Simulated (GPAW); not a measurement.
The system is Be.

```xyz
2
Lattice="2.2853 0.0000 0.0000 -1.1426 1.9791 0.0000 0.0000 0.0000 3.5842" Properties=species:S:1:pos:R:3 pbc="T T T"
Be    1.1427    0.6597    2.6882
Be    0.0000    1.3194    0.8961
```

* Program: GPAW 26.7.0
* Task: relaxation of cell and atoms
* Functional: PBEsol
* Dispersion: D3
* Potentials or basis: PAW data sets generated in the run's folder for this functional
* Cutoff: 800 eV
* Basis: pw
* k mesh: 11 × 11 × 6
* Occupations: fermi-dirac, width 0.05 eV
* Spin: no spin polarisation

At the start: pressure -8.2 GPa; volume 8.11 Å³/atom.

**Question.** How do energy, volume and symmetry change on relaxing?

**Answer.** Over 14 steps the energy falls by 15.4 meV/atom and the volume is 7.53 Å³/atom (-7.1 %); space group P6_3/mmc (No. 194, to 0.05 Å).

The path:
```tsv
step	energy change (eV)	largest force (eV/Å)	pressure (GPa)	volume (Å³)
1	0.0000	0.0000	-8.20	16.21
2	-0.0050	0.0000	-7.57	16.11
3	-0.0134	0.0000	-6.32	15.92
4	-0.0224	0.0000	-4.50	15.66
5	-0.0289	0.0000	-2.16	15.35
6	-0.0308	0.0000	0.53	15.02
7	-0.0308	0.0000	0.52	15.02
8	-0.0308	0.0000	0.49	15.03
9	-0.0308	0.0000	0.45	15.03
10	-0.0308	0.0000	0.41	15.04
11	-0.0308	0.0000	0.35	15.04
12	-0.0308	0.0000	0.28	15.05
13	-0.0309	0.0000	0.21	15.06
14	-0.0309	0.0000	0.12	15.07
```

Final structure:
```xyz
2
Lattice="2.2249 0.0000 0.0000 -1.1125 1.9268 0.0000 0.0000 0.0000 3.5146" Properties=species:S:1:pos:R:3 pbc="T T T"
Be    1.1125    0.6423    2.6359
Be    0.0000    1.2846    0.8786
```

Caveat: the real-space grid changes only in steps as the cell moves; pairwise dispersion overbinds metals, which lowers pressure and volume.

Cost: the PBEsol+D3 cell relaxation behind this (2 atoms in its input) needed 55 s of wall time on one thread of Intel Xeon Platinum 8488C (Sapphire Rapids). The host was shared with other jobs.
